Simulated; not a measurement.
A plane-wave DFT run (scalar-relativistic PAW potentials unless the input names others): input and command.

```yaml
crystal:
  lattice:
    - [4.0311985916, 4.0311985916, 0.0]
    - [2.0155992958, 2.0155992958, 5.3802048296]
    - [8.0623971832, -4.0311985916, 0.0]
  atoms:
    - { symbol: Zr, position: [0.0002357766, -0.0004715532, 0.0] }
    - { symbol: Zr, position: [0.3310580259, -0.0020145557, 0.3317311907] }
    - { symbol: Zr, position: [0.6709565298, -0.0020145557, 0.6682688093] }
    - { symbol: Zr, position: [0.0856419846, 0.4972032288, 0.8328123638] }
    - { symbol: Zr, position: [0.4171547866, 0.4972032288, 0.1671876362] }
    - { symbol: Zr, position: [0.7480675179, 0.5038649641, 0.5] }
    - { symbol: O, position: [0.5265899542, 0.6002053513, 0.3364102608] }
    - { symbol: O, position: [0.8732046945, 0.6002053513, 0.6635897392] }
    - { symbol: O, position: [0.794395283, 0.4112094339, 0.0] }
    - { symbol: O, position: [0.1264522045, 0.4029132413, 0.3285955858] }
    - { symbol: O, position: [0.4706345542, 0.4029132413, 0.6714044142] }
    - { symbol: O, position: [0.8990055167, 0.8947369033, 0.8321939354] }
    - { symbol: O, position: [0.20625758, 0.8947369033, 0.1678060646] }
    - { symbol: O, position: [0.5460277986, 0.9079444028, 0.5] }
    - { symbol: O, position: [0.292244865, 0.0972907337, 0.839859905] }
    - { symbol: O, position: [0.6104644013, 0.0972907337, 0.160140095] }
    - { symbol: O, position: [0.9504272302, 0.0991455397, 0.5] }
basis:
  ecutwfc: 420
kpoints:
  mp_grid: { grid: [4, 4, 4], kspacing: 0.3 }
hamiltonian:
  xc: pbe
scf:
  occupations: { method: gaussian, width: 0.05 }
  max_iter: 100
output:
  forces: true
  eigenvalues: true
  stress: true
```

```bash
dft run input.yaml --threads 4 --pin off --max-ram 9216MiB --backend cpu --events-out ev --progress --plain --runs-dir out
```

Task: What will the program do with this input?

Result: The program refuses it, because of a mesh typed together with a spacing (kpoints.mp_grid.kspacing: not typed → 0.3). Without that key it is accepted.

Abridged log:
```
Error: invalid value for `kpoints.mp_grid.kspacing`: mutually exclusive with `grid` — set one or the other
```